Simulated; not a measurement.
ScBi, space group Fm-3m, a convergence test of the k-point mesh

With the program through its Python package.

Run as a notebook:

```python
from dataclasses import dataclass

import dft as az
from tabulate import tabulate
```

```python
@dataclass(frozen=True)
class RunConfig:
    functional: str = "PBE"
    filling: str = "fermi_dirac"
```

```python
settings = RunConfig()

lattice = az.Lattice.of(
    [0.0, 3.0121, 3.0121],
    [3.0121, 0.0, 3.0121],
    [3.0121, 3.0121, 0.0],
)
sites = [
    ("Sc", [0.5, 0.5, 0.5]),
    ("Bi", [0.0, 0.0, 0.0]),
]
crystal = az.Crystal(lattice=lattice)
for symbol, position in sites:
    crystal = crystal.atom(symbol, position)
```

```python
calc = (
    crystal.calculation()
    .functional(settings.functional)
    .occupations(settings.filling, width=100 * az.meV)
    .stress()
)
```

```python
rows = []
for value in [(2, 2, 2), (3, 3, 3), (4, 4, 4), (5, 5, 5), (7, 7, 7), (8, 8, 8)]:
    summary = calc.kpoints(*value).run().report
    rows.append((value, summary["free_energy_ev"] / len(summary["lattice"]["sites"]), summary["n_iterations"], sum(summary["stress_gpa"][i][i] for i in range(3)) / 3, summary["n_kpoints"]))
```

    DeckWarning: basis.ecutwfc = 420 eV, auto-derived from the records' recommended cutoffs: set by Sc (normal level)

```python
print(tabulate(rows, headers=["mesh", "F/atom (eV)", "iterations", "P (GPa)", "k-points"], floatfmt=".4f", tablefmt="grid"))
```

    +-----------+---------------+--------------+-----------+------------+
    | mesh      |   F/atom (eV) |   iterations |   P (GPa) |   k-points |
    +===========+===============+==============+===========+============+
    | (2, 2, 2) |    -7266.3989 |            6 |   -0.2345 |          3 |
    +-----------+---------------+--------------+-----------+------------+
    | (3, 3, 3) |    -7266.7853 |            6 |    0.4209 |          4 |
    +-----------+---------------+--------------+-----------+------------+
    | (4, 4, 4) |    -7266.8488 |            6 |    0.3027 |          8 |
    +-----------+---------------+--------------+-----------+------------+
    | (5, 5, 5) |    -7266.8598 |            6 |    0.2501 |         10 |
    +-----------+---------------+--------------+-----------+------------+
    | (7, 7, 7) |    -7266.8642 |            6 |    0.2184 |         20 |
    +-----------+---------------+--------------+-----------+------------+
    | (8, 8, 8) |    -7266.8649 |            6 |    0.2080 |         29 |
    +-----------+---------------+--------------+-----------+------------+

```python
# the last row is the reference
for row in rows[:-1]:
    shift = 1000 * (row[1] - rows[-1][1])
    print(f"{row[0]}: {shift:+.2f} meV/atom" + ("  (within 2 meV)" if abs(shift) < 2 else ""))
```

    (2, 2, 2): +465.99 meV/atom
    (3, 3, 3): +79.54 meV/atom
    (4, 4, 4): +16.01 meV/atom
    (5, 5, 5): +5.01 meV/atom
    (7, 7, 7): +0.65 meV/atom  (within 2 meV)

From 7×7×7 on it stays within 2 meV an atom of the value at 8×8×8; the first row (2×2×2) is off by 466.0 meV and the last but one by 0.65 meV. That rests on few rows after larger swings, so the series isn't shown to be converged. This holds for F at a smearing of 0.1 eV; a narrower one needs a denser mesh. The pressure moves from -0.23 to 0.21 GPa.

Notes:
- No spin polarisation was allowed.
- Pressure is positive in compression.
- Spin-orbit coupling, which matters for elements this heavy, is left out.
- The structure comes from a database of computed cells and needn't be a stable or known phase.
- Warnings are shown shortened and without file and line.
- Shifts are counted from the finest mesh, which is itself no proven limit.
- The whole script took 3.3 s on 1 thread of Intel(R) Xeon(R) 6975P-C (Granite Rapids), with other jobs on the host, peak memory 0.41 GiB.

(Lines on the test bed's own set-up are left out of the output.)
